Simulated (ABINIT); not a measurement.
# CdO2 (P-3m1) in ABINIT: reference runs, part 2 of 2

ABINIT 10.8.3 (patched build). Earlier steps stand in the parts before.

## (3) Single point, PBE (atoms moved at random, drawn with an rms of 0.05 Å)

File run.abi:

```
# Pseudopotentials
pp_dirpath "./"
pseudos "Cd.GGA_PBE-JTH.xml, O.GGA_PBE-JTH.xml"

# Structure
acell 3*1.0 Angstrom
rprim
     3.4762295762     0.0000000000     0.0000000000
    -1.7381147881     3.0105031223     0.0000000000
     0.0000000000     0.0000000000     4.1480760000
ntypat 2
znucl 48 8
natom 3
typat 1 2 2
xcart
    -0.0516300131     0.0268465156    -0.0591196834
     0.0572400432     3.7848580617     1.9040739626
     3.3465175954     1.9435477775     5.8171902887
chkprim 0
chksymtnons 0
tolsym 1.0e-6

# Plane-wave basis
ecut 23.0
pawecutdg 45.0
pawxcdev 0

# k points
kptopt 1
ngkpt 9 9 7
nshiftk 1
shiftk 0.0 0.0 0.0

# Exchange and correlation
ixc 11

# Bands and occupations
nband 16
occopt 3
tsmear 0.05 eV

# SCF cycle
nstep 100
tolvrs 1.0e-9

# Output
iomode 3
prtwf 0
prteig 0
prtebands 0
prtden 1
prtvha 1
prtvclmb 1
prtpot 1
```

Potentials or basis: JTH PAW PBE v2.0.

On the command line:

```
> abinit run.abi > log 2>&1
```

run.abo:

```text
.Version 10.8.3 of ABINIT
 Symmetries : space group P1 (#  1); Bravais aP (primitive triclinic)
================================================================================
 Values of the parameters that define the memory need of the present run
     intxc =       0    ionmov =       0      iscf =      17    lmnmax =      18
     lnmax =       6     mgfft =      36  mpssoang =       3    mqgrid =    3001
     natom =       3  nloc_mem =       2    nspden =       1   nspinor =       1
    nsppol =       1      nsym =       1    n1xccc =       1    ntypat =       2
    occopt =       3   xclevel =       2
       mpw =        1563          nfft =       32400          nkpt =         284
 PAW method is used; the additional fine FFT grid is defined by:
   mgfftf=        48    nfftf =     76800
================================================================================
================================================================================

--------------------------------------------------------------------------------
------------- Echo of variables that govern the present computation ------------
--------------------------------------------------------------------------------
 -outvars: echo values of preprocessed input variables --------
            acell      1.8897261259E+00  1.8897261259E+00  1.8897261259E+00 Bohr
              amu      1.12411000E+02  1.59994000E+01
          chkprim           0
      chksymtnons           0
             ecut      2.30000000E+01 Hartree
                       outvar_i_n : Printing only first  50 k-points.
              ixc          11
                       outvar_i_n : Printing only first  50 k-points.
         kptrlatt        9    0    0      0    9    0      0    0    7
          kptrlen      5.48710931E+01
            natom           3
            nband          16
            ngfft          30      30      36
          ngfftdg          40      40      48
             nkpt         284
            nstep         100
             nsym           1
           ntypat           2
                       prtocc : prtvol=0, do not print more k-points.
           occopt           3
        pawecutdg      4.50000000E+01 Hartree
         pawxcdev           0
        prtebands           0
           prteig           0
           prtpot           1
         prtvclmb           1
[... 203 lines left out ...]
 kpt#   1, nband= 16, wtk=  0.00176, kpt=  0.0000  0.0000  0.0000 (reduced coord)
  -0.55760   -0.50780   -0.19265   -0.19156   -0.18113   -0.15949   -0.15935   -0.00977
   0.03737    0.04042    0.06618    0.06911    0.07432    0.19170    0.38553    0.57132
      occupation numbers for kpt#   1
   2.00000    2.00000    2.00000    2.00000    2.00000    2.00000    2.00000    2.00000
   2.00000    2.00000    1.89077    1.55780    0.34220    0.00000    0.00000    0.00000
 prteigrs : prtvol=0 or 1, do not print more k-points.

--- !EnergyTerms
iteration_state     : {dtset: 1, }
comment             : Components of total free energy in Hartree
kinetic             :  2.75619729862478E+01
hartree             :  1.90840658290849E+01
xc                  : -8.95495786940528E+00
Ewald energy        : -6.02273222796852E+01
psp_core            :  2.86885432062753E+00
local_psp           : -6.33812080565624E+01
PAW spherical_terms :  3.36446059690109E+00
internal            : -7.96841344727916E+01
'-kT*entropy'       : -1.42650436316880E-03
total_energy        : -7.96855609771548E+01
total_energy_eV     : -2.16835457797703E+03
...

--- !EnergyTermsDC
iteration_state     : {dtset: 1, }
comment             : '"Double-counting" decomposition of free energy'
band_energy         : -3.67887927457130E+00
Ewald energy        : -6.02273222796852E+01
psp_core            :  2.86885432062753E+00
xc_dc               : -1.66830349763394E+01
PAW spherical_terms : -1.96375861349652E+00
internal            : -7.96841408234649E+01
'-kT*entropy'       : -1.42650436316880E-03
total_energy_dc     : -7.96855673278281E+01
total_energy_dc_eV  : -2.16835475078765E+03
...

--- !EnergyTermsWithPAWCore
iteration_state     : {dtset: 1, }
comment             : 'Components of total free energy, including PAW core contributions'
Total energy        : -5.74503616816355E+03
Total energy DC     : -5.74503617451422E+03
Total energy (eV)   : -1.56330398169029E+05
Total energy DC (eV): -1.56330398341840E+05
...

 Cartesian components of stress tensor (hartree/bohr^3)
  sigma(1 1)=  2.11039990E-04  sigma(3 2)=  5.04731807E-07
  sigma(2 2)=  2.21170360E-04  sigma(3 1)= -7.44264219E-07
  sigma(3 3)=  2.24801386E-04  sigma(2 1)= -3.37210148E-07

-Cartesian components of stress tensor (GPa)         [Pressure= -6.4433E+00 GPa]
- sigma(1 1)=  6.20901088E+00  sigma(3 2)=  1.48497225E-02
- sigma(2 2)=  6.50705665E+00  sigma(3 1)= -2.18970093E-02
- sigma(3 3)=  6.61388511E+00  sigma(2 1)= -9.92106509E-03

== END DATASET(S) ==============================================================
================================================================================

 -outvars: echo values of variables after computation  --------
            acell      1.8897261259E+00  1.8897261259E+00  1.8897261259E+00 Bohr
           etotal     -7.9685567328E+01
            fcart      1.0076546220E-02 -6.7643852203E-04  4.6552711533E-05
                      -5.0254374075E-03  5.8621386490E-05 -3.6170987223E-03
                      -5.0511088129E-03  6.1781713555E-04  3.5705460108E-03
            rprim      3.4762295762E+00  0.0000000000E+00  0.0000000000E+00
                      -1.7381147881E+00  3.0105031223E+00  0.0000000000E+00
                       0.0000000000E+00  0.0000000000E+00  4.1480760000E+00
           strten      2.1103999046E-04  2.2117036026E-04  2.2480138574E-04
                       5.0473180738E-07 -7.4426421919E-07 -3.3721014844E-07
           xangst     -2.7321426313E-02  1.4206564238E-02 -3.1284789150E-02
                       3.0290126392E-02  2.0028606314E+00  1.0075925482E+00
                       1.7709008462E+00  1.0284811915E+00  3.0783245302E+00
             xred     -5.4999999874E-03  4.7190000013E-03 -7.5419999898E-03
                       3.4135899977E-01  6.6529099955E-01  2.4290599984E-01
                       6.8024699954E-01  3.4163099976E-01  7.4210899949E-01
 Calculation completed.
```

Wall time 11 min (1 thread of Arm Neoverse V1, shared host); peak memory 0.34 GiB.

Results:

- Free energy: -2168.3548 eV
- Pressure: -6.4 GPa
- Largest force: 0.519 eV/Å
- Band gap on the k mesh: none (metal or under the smearing width)
- Valence electrons inside the program's atomic spheres: Cd 10.39; O 4.36, 4.37

Forces in eV/Å, atoms in the order of the input:
```
Cd   0.518 -0.035  0.002
O   -0.258  0.003 -0.186
O   -0.260  0.032  0.184
```
